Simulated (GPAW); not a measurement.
PtS:

```
Pt S
1.0
     3.49446    0.00000    0.00000
     0.00000    3.49446    0.00000
     0.00000    0.00000    6.11629
Pt S
2 2
Direct
  0.00000 0.50000 0.00000
  0.50000 0.00000 0.50000
  0.00000 0.00000 0.25000
  0.00000 0.00000 0.75000
```

The cell comes from a database or a generator and needn't be the stable form of this composition.

- Program: GPAW 26.7.0
- Task: relaxation of cell and atoms
- Functional: PBEsol
- Potentials or basis: PAW data sets generated in the run's folder for this functional
- Cutoff: 600 eV
- Basis: pw
- k mesh: 6 × 6 × 3
- Occupations: fermi-dirac, width 0.05 eV
- Spin: no spin polarisation

At the start: pressure -2.8 GPa; volume 18.67 Å³/atom.

Question: How do energy, volume and symmetry change on relaxing?

Answer: Over 3 steps the energy falls by 3.0 meV/atom and the volume is 18.33 Å³/atom (-1.8 %); space group P4_2/mmc (No. 131, to 0.05 Å).

The path:
```tsv
step	energy change (eV)	largest force (eV/Å)	pressure (GPa)	volume (Å³)
1	0.0000	0.0000	-2.80	74.69
2	-0.0043	0.0000	-2.28	74.43
3	-0.0119	0.0000	0.06	73.33
```

Final structure:
```
CELL_PARAMETERS angstrom
3.47635 0.00000 0.00000
0.00000 3.47635 0.00000
0.00000 0.00000 6.06808
ATOMIC_POSITIONS crystal
Pt 0.00000 0.50000 0.00000
Pt 0.50000 0.00000 0.50000
S 0.00000 0.00000 0.25000
S 0.00000 0.00000 0.75000
```

Caveat: the real-space grid changes only in steps as the cell moves.

The PBEsol cell relaxation behind this (4 atoms in its input) took 2.6 min of wall time on one thread of Arm Neoverse V1. The host was shared, so the time is rough.
